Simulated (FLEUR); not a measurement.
# HgS (P3_221) in FLEUR: band structure with PBEsol

Aim: the band structure of HgS with PBEsol.

Everything below comes from runs of FLEUR MaX-R8.1 (later development tree). Logs are shortened: lines on timing, memory, paths and dates and some standing lists are left out, and cuts for length are marked.

## Step 1: The crystal as given

It takes space group P3_221 (No. 154, trigonal). Conventional cell: a = 4.145 Å, b = 4.145 Å, c = 9.496 Å, α = 90.00°, β = 90.00°, γ = 120.00°. Around Hg (site symmetry 2) lie 2 S at 2.37 Å. S (site symmetry 2) is surrounded by 2 Hg at 2.37 Å.

Measurements of this composition are mostly on another form, of space group No. 152.

## Step 2: Band structure, PBEsol

inp.xml

```xml
<?xml version="1.0" encoding="UTF-8" standalone="no"?>
<fleurInput fleurInputVersion="0.39">
   <comment>
      HgS                                                                                                 
   </comment>
   <calculationSetup>
      <cutoffs Kmax="5.05" Gmax="15.7" GmaxXC="15.7" numbands="0"/>
      <scfLoop itmax="60" minDistance="0.00001" maxIterBroyd="15" imix="Anderson" alpha="0.05" precondParam="0.0" spinf="2.0" sdNocoIR="T"/>
      <coreElectrons ctail="T" frcor="F" kcrel="0" coretail_lmax="0"/>
      <xcFunctional name="PBEs" relativisticCorrections="F"/>
      <magnetism jspins="1"/>
      <soc l_soc="F" theta="0.0" phi="0.0" spav="F"/>
      <expertModes spex="0" secvar="F"/>
      <geometryOptimization l_f="F" forcealpha="1.0" forcemix="BFGS" epsdisp="0.00001" epsforce="0.00001"/>
      <ldaU l_linMix="F" mixParam="0.05" spinf="1.0"/>
   </calculationSetup>
   <cell>
      <bzIntegration valenceElectrons="78.0" mode="hist" fermiSmearingEnergy="0.00183747">
         <kPointListSelection listName="default-1"/>
         <!-- k-points included here -->
         <xi:include xmlns:xi="http://www.w3.org/2001/XInclude" href="kpts.xml"> </xi:include>
      </bzIntegration>
      <!-- symmetry operations included here -->
      <xi:include xmlns:xi="http://www.w3.org/2001/XInclude" href="sym.xml"> </xi:include>
      <bulkLattice scale="1.0">
[... 35 lines left out ...]
         <lo type="SCLO" l="3" n="4" eDeriv="2"/>
      </species>
   </atomSpecies>
   <atomGroups>
      <atomGroup species="Mercury (Hg)">
         <relPos label="                   1">.2802000000 .2802000000 .0000000000</relPos>
         <relPos label="                   2">.0000000000 -.2802000000 1.000/3.000</relPos>
         <relPos label="                   3">-.2802000000 .0000000000 -1.000/3.000</relPos>
         <force calculate="T" relaxXYZ="TTT"/>
      </atomGroup>
      <atomGroup species="Sulfur (S)">
         <relPos label="                   4">-.4889000000 -.4889000000 1.000/2.000</relPos>
         <relPos label="                   5">.0000000000 .4889000000 -1.000/6.000</relPos>
         <relPos label="                   6">.4889000000 .0000000000 1.000/6.000</relPos>
         <force calculate="T" relaxXYZ="TTT"/>
      </atomGroup>
   </atomGroups>
   <output dos="F" band="F" slice="F">
      <checks vchk="F" cdinf="F"/>
      <bandDOS minEnergy="-.5*Htr" maxEnergy="0.5*Htr" sigma="0.015" storeEVData="T"/>
      <vacuumDOS vacdos="F" integ="F" star="F" nstars="0" locx1="0.0" locy1="0.0" locx2="0.0" locy2="0.0" nstm="0" tworkf="0.0"/>
      <unfoldingBand unfoldBand="F" supercellX="1" supercellY="1" supercellZ="1"/>
      <plotting iplot="0" polar="F">
         <plot TwoD="T" vec1="  1.0  0.0  0.0" vec2="  0.0  1.0  0.0" vec3="  0.0  0.0  1.0" zero="  0.0  0.0  0.0" file="plot"/>
      </plotting>
      <chargeDensitySlicing numkpt="0" minEigenval="0.0" maxEigenval="0.0" nnne="0" pallst="F"/>
      <specialOutput eonly="F"/>
      <moessbauerParams electricFieldGradient="T" isomerShift="T" coreHyperfine="T" valenceHyperfine="T"/>
      <magneticCircularDichroism mcd="F" energyLo="-10.0" energyUp="0.0"/>
   </output>
  <!-- We include the file relax.xml here to enable relaxations (see documentation) -->
  <xi:include xmlns:xi="http://www.w3.org/2001/XInclude" href="relax.xml"> <xi:fallback/> </xi:include>
</fleurInput>
```

crystal.txt

```
HgS
&input cartesian=F /
4.1450000000  0.0000000000  0.0000000000
-2.0725000000  3.5896752987  0.0000000000
0.0000000000  0.0000000000  9.4960000000
1.8897261246
1.0 1.0 1.0

6
80 0.2802000000  0.2802000000  0.0000000000
80 0.0000000000  0.7198000000  0.3333333333
80 0.7198000000  0.0000000000  0.6666666667
16 0.5111000000  0.5111000000  0.5000000000
16 0.0000000000  0.4889000000  0.8333333333
16 0.4889000000  0.0000000000  0.1666666667

&kpt div1=8 div2=8 div3=3 gamma=T /
```

inp.xml (bands)

```
<?xml version="1.0" encoding="UTF-8" standalone="no"?>
<fleurInput fleurInputVersion="0.39">
   <comment>
      HgS                                                                                                 
   </comment>
   <calculationSetup>
      <cutoffs Kmax="5.05" Gmax="15.7" GmaxXC="15.7" numbands="0"/>
      <scfLoop itmax="60" minDistance="0.00001" maxIterBroyd="15" imix="Anderson" alpha="0.05" precondParam="0.0" spinf="2.0" sdNocoIR="T"/>
      <coreElectrons ctail="T" frcor="F" kcrel="0" coretail_lmax="0"/>
      <xcFunctional name="PBEs" relativisticCorrections="F"/>
      <magnetism jspins="1"/>
      <soc l_soc="F" theta="0.0" phi="0.0" spav="F"/>
      <expertModes spex="0" secvar="F"/>
      <geometryOptimization l_f="F" forcealpha="1.0" forcemix="BFGS" epsdisp="0.00001" epsforce="0.00001"/>
      <ldaU l_linMix="F" mixParam="0.05" spinf="1.0"/>
   </calculationSetup>
   <cell>
      <bzIntegration valenceElectrons="78.0" mode="hist" fermiSmearingEnergy="0.00183747">
         <kPointListSelection listName="path-1"/>
         <!-- k-points included here -->
         <xi:include xmlns:xi="http://www.w3.org/2001/XInclude" href="kpts.xml"> </xi:include>
      </bzIntegration>
      <!-- symmetry operations included here -->
      <xi:include xmlns:xi="http://www.w3.org/2001/XInclude" href="sym.xml"> </xi:include>
[... 36 lines left out ...]
         <lo type="SCLO" l="3" n="4" eDeriv="2"/>
      </species>
   </atomSpecies>
   <atomGroups>
      <atomGroup species="Mercury (Hg)">
         <relPos label="                   1">.2802000000 .2802000000 .0000000000</relPos>
         <relPos label="                   2">.0000000000 -.2802000000 1.000/3.000</relPos>
         <relPos label="                   3">-.2802000000 .0000000000 -1.000/3.000</relPos>
         <force calculate="T" relaxXYZ="TTT"/>
      </atomGroup>
      <atomGroup species="Sulfur (S)">
         <relPos label="                   4">-.4889000000 -.4889000000 1.000/2.000</relPos>
         <relPos label="                   5">.0000000000 .4889000000 -1.000/6.000</relPos>
         <relPos label="                   6">.4889000000 .0000000000 1.000/6.000</relPos>
         <force calculate="T" relaxXYZ="TTT"/>
      </atomGroup>
   </atomGroups>
   <output dos="F" band="T" slice="F">
      <checks vchk="F" cdinf="F"/>
      <bandDOS minEnergy="-.5*Htr" maxEnergy="0.5*Htr" sigma="0.015" storeEVData="T"/>
      <vacuumDOS vacdos="F" integ="F" star="F" nstars="0" locx1="0.0" locy1="0.0" locx2="0.0" locy2="0.0" nstm="0" tworkf="0.0"/>
      <unfoldingBand unfoldBand="F" supercellX="1" supercellY="1" supercellZ="1"/>
      <plotting iplot="0" polar="F">
         <plot TwoD="T" vec1="  1.0  0.0  0.0" vec2="  0.0  1.0  0.0" vec3="  0.0  0.0  1.0" zero="  0.0  0.0  0.0" file="plot"/>
      </plotting>
      <chargeDensitySlicing numkpt="0" minEigenval="0.0" maxEigenval="0.0" nnne="0" pallst="F"/>
      <specialOutput eonly="F"/>
      <moessbauerParams electricFieldGradient="T" isomerShift="T" coreHyperfine="T" valenceHyperfine="T"/>
      <magneticCircularDichroism mcd="F" energyLo="-10.0" energyUp="0.0"/>
   </output>
  <!-- We include the file relax.xml here to enable relaxations (see documentation) -->
  <xi:include xmlns:xi="http://www.w3.org/2001/XInclude" href="relax.xml"> <xi:fallback/> </xi:include>
</fleurInput>
```

Potentials or basis: all-electron, FLAPW.

Command:

```
$ inpgen -f crystal.txt -profile fastHighL
$ # inp.xml edited to the form shown
$ mpirun -n 4 fleur_MPI -pe_per_kpt 1
$ mpirun -n 4 fleur_MPI -pe_per_kpt 1   # second run, on inp.xml (bands)
```

The program printed:

```text
Welcome to FLEUR        (www.flapw.de)
      MaX-Release 8.1          (www.max-centre.eu)

 ========== k-point set info ==========
 Selected k-point list: default-1
 k-point list type: mesh
 8 x 8 x 3
 Number of k points: 25

 ------------Calculation Setup---------------------------
 Number of MPI-tasks      :            4
 Number of PE/node        :            4
 Number of OMP-threads    :            1
 Using exactly            1  PE per kpt
 k-points in parallel     :            4
 pe's per k-point         :            1
 No of k-point loops      :            6
 Info/Warning             : your k-point parallelism is not fully load-balanced
 Using exactly            1  PE per kpt
 Using exactly            1  PE per kpt
 Using exactly            1  PE per kpt
 Eigenvalue solver        :       lapack
 Number of basis functions:         2303
 Approximate size of matrices (H+S) per k-point:         0.158 GB
 --------------------------------------------------------
 Iteration:     1   Distance:      10.94935145 me/bohr^3
 Iteration:     2   Distance:       9.89590372 me/bohr^3
 Iteration:     3   Distance:       5.34351048 me/bohr^3
 Iteration:     4   Distance:       1.92997503 me/bohr^3
 Iteration:     5   Distance:       1.27560239 me/bohr^3
 Iteration:     6   Distance:       0.28200765 me/bohr^3
 Iteration:     7   Distance:       0.18592996 me/bohr^3
 Iteration:     8   Distance:       0.03626664 me/bohr^3
 Iteration:     9   Distance:       0.00919062 me/bohr^3
 Iteration:    10   Distance:       0.00765377 me/bohr^3
 Iteration:    11   Distance:       0.00144585 me/bohr^3
 Iteration:    12   Distance:       0.00028767 me/bohr^3
 Iteration:    13   Distance:       0.00025109 me/bohr^3
 Iteration:    14   Distance:       0.00006807 me/bohr^3
 Iteration:    15   Distance:       0.00001571 me/bohr^3
 Iteration:    16   Distance:       0.00001432 me/bohr^3
 Iteration:    17   Distance:       0.00000617 me/bohr^3

 ********************************************************************
 Run finished successfully
 Stop message:
   all done
 ********************************************************************
```

Run time: 37 min. Hardware: 4 MPI ranks of Intel Xeon at 2.50GHz (Skylake/Cascade Lake), shared host.

What came out:

| Item | Value |
| --- | --- |
| Free energy | -1637176.1509 eV |
| Band gap on the k mesh | 1.35 eV, indirect (least direct gap 1.38 eV) |
| Band gap along the path | 1.35 eV, indirect (least direct gap 1.38 eV) |
| Valence electrons inside the program's atomic spheres | Hg 17.30; S 3.65 (radii Hg 2.2, S 1.94 bohr) |

Levels at the corners of the path, in eV from the valence-band top:
```
point  band 35  band 36  band 37  band 38  band 39  band 40  band 41  band 42  band 43  band 44
    Γ    -1.45    -1.45    -0.35    -0.03    -0.03     1.35     3.24     3.24     4.82     4.82
    M    -2.58    -2.07    -1.13    -0.76    -0.68     1.67     2.92     2.95     3.29     5.44
    K    -2.67    -2.67    -1.36    -0.84    -0.84     2.36     2.69     2.69     5.49     5.50
    Γ    -1.45    -1.45    -0.35    -0.03    -0.03     1.35     3.24     3.24     4.82     4.82
    A    -1.33    -1.33    -0.10    -0.04    -0.04     2.26     2.26     2.85     4.76     5.79
    L    -2.16    -1.85    -1.78    -0.76    -0.71     1.96     2.64     3.02     3.97     4.97
    H    -2.62    -2.07    -2.01    -2.01    -0.61     2.67     3.34     3.34     4.81     4.81
    A    -1.33    -1.33    -0.10    -0.04    -0.04     2.26     2.26     2.85     4.76     5.79
    L    -2.16    -1.85    -1.78    -0.76    -0.71     1.96     2.64     3.02     3.97     4.97
    M    -2.58    -2.07    -1.13    -0.76    -0.68     1.67     2.92     2.95     3.29     5.44
    K    -2.67    -2.67    -1.36    -0.84    -0.84     2.36     2.69     2.69     5.49     5.50
    H    -2.62    -2.07    -2.01    -2.01    -0.61     2.67     3.34     3.34     4.81     4.81
```

Core levels (eV from the Fermi level):
```
atom                                                                                                                                                                                                                                     levels
1 Hg  1s1/2 -83016.9, 2s1/2 -14698.7, 2p1/2 -14101.3, 2p3/2 -12154.2, 3s1/2 -3484.9, 3p1/2 -3216.2, 3p3/2 -2785.0, 4s1/2 -763.2, 3d3/2 -2340.7, 3d5/2 -2248.3, 4p1/2 -648.1, 4p3/2 -543.9, 4d3/2 -356.0, 4d5/2 -336.6, 4f5/2 -94.6, 4f7/2 -90.4
2 Hg  1s1/2 -83016.9, 2s1/2 -14698.7, 2p1/2 -14101.3, 2p3/2 -12154.2, 3s1/2 -3484.9, 3p1/2 -3216.2, 3p3/2 -2785.0, 4s1/2 -763.2, 3d3/2 -2340.7, 3d5/2 -2248.3, 4p1/2 -648.1, 4p3/2 -543.9, 4d3/2 -356.0, 4d5/2 -336.6, 4f5/2 -94.6, 4f7/2 -90.4
3 Hg  1s1/2 -83016.9, 2s1/2 -14698.7, 2p1/2 -14101.3, 2p3/2 -12154.2, 3s1/2 -3484.9, 3p1/2 -3216.2, 3p3/2 -2785.0, 4s1/2 -763.2, 3d3/2 -2340.7, 3d5/2 -2248.3, 4p1/2 -648.1, 4p3/2 -543.9, 4d3/2 -356.0, 4d5/2 -336.6, 4f5/2 -94.6, 4f7/2 -90.4
 4 S                                                                                                                                                                                    1s1/2 -2394.9, 2s1/2 -204.7, 2p1/2 -150.6, 2p3/2 -149.3
 5 S                                                                                                                                                                                    1s1/2 -2394.9, 2s1/2 -204.7, 2p1/2 -150.6, 2p3/2 -149.3
 6 S                                                                                                                                                                                    1s1/2 -2394.9, 2s1/2 -204.7, 2p1/2 -150.6, 2p3/2 -149.3
```

Caveat: spin-orbit coupling is left out, which moves the levels of the heavy elements.
